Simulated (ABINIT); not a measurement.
A run of ABINIT 10.8.3 (patched build) is set up as follows.

run.abi

```
# Pseudopotentials
pp_dirpath "./"
pseudos "Nb.GGA_PBE-JTH.xml, N.GGA_PBE-JTH.xml"

# Structure
structure "poscar:POSCAR"
natom 7

# Plane-wave basis
ecut 26.0
pawecutdg 48.0

# k points
kptopt 1
ngkpt 9 9 9
nshiftk 1
shiftk 0.0 0.0 0.0

# Exchange and correlation
ixc 11

# Bands and occupations
nband 41
occopt 3
tsmear 0.05 eV

# SCF cycle
nstep 100
tolvrs 1.0e-9

# Output
iomode 3
prtwf 0
prtden 0
prteig 0
prtebands 0
enunit 2
```

POSCAR

```
Nb4N3
1.0
   -2.2146050000      2.2146050000      4.3559040000
    2.2146050000     -2.2146050000      4.3559040000
    2.2146050000      2.2146050000     -4.3559040000
Nb N
4 3
Direct
    0.5000000000      0.0000000000      0.5000000000  Nb
    0.2538780000      0.2538780000      0.0000000000  Nb
    0.7461220000      0.7461220000      0.0000000000  Nb
    0.0000000000      0.5000000000      0.5000000000  Nb
    0.0000000000      0.0000000000      0.0000000000  N
    0.7500000000      0.2500000000      0.5000000000  N
    0.2500000000      0.7500000000      0.5000000000  N
```

Potentials or basis: JTH PAW PBE v2.0.

Run with:

```bash
$ abinit run.abi > log 2>&1
```

(1) Estimate the pressure.

(2) What does it give for the band gap on the k mesh?

Results:

(1) -5.5 GPa.

(2) none (metal or under the smearing width).

Timing: the PBE single point behind this (7 atoms in its input) took 14 min of wall time on one thread of Intel Xeon Platinum 8488C (Sapphire Rapids). The host was shared, so the time is rough.
